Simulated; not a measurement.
**AlPd: hydrostatic pressure series**

Method: DFT PBEsol, scalar-relativistic, plane waves, PAW. Run with 420 eV cutoff, 14×14×14 k-mesh, Gaussian smearing of 0.10 eV, no spin polarisation.

Reference structure (relaxed):

```xyz
2
Lattice="3.0426 0.0000 0.0000 0.0000 3.0426 0.0000 0.0000 0.0000 3.0426" Properties=species:S:1:pos:R:3 pbc="T T T"
Al    0.0000    0.0000    0.0000
Pd    1.5213    1.5213    1.5213
```

Cell and atoms are relaxed at each pressure within the symmetry of the start, at zero temperature, so transitions that lower the symmetry aren't seen. The k-mesh given is that at zero pressure and may differ at others. a, b and c are the lengths of the cell vectors above.

```csv
P (GPa),V (Å³/atom),V/V0,a (Å),b (Å),c (Å)
-2,14.25,1.012,3.055,3.055,3.055
0,14.08,1.000,3.043,3.043,3.043
2,13.92,0.989,3.031,3.031,3.031
5,13.70,0.973,3.015,3.015,3.015
10,13.37,0.950,2.991,2.991,2.991
20,12.82,0.910,2.949,2.949,2.949
40,11.98,0.851,2.883,2.883,2.883
```

**Question.** What bulk modulus and pressure derivative fit these points?

**Answer.** A third-order Birch–Murnaghan fit gives B0 = 171 GPa and B0' = 4.6.

Time and hardware: 7 of the runs behind this (inputs of 2 atoms) took 6.8 to 11 s of wall time each (median 8.4 s), on one thread (processor not recorded). Among them: PBEsol cell relaxation, 11 s. The program was a development build.
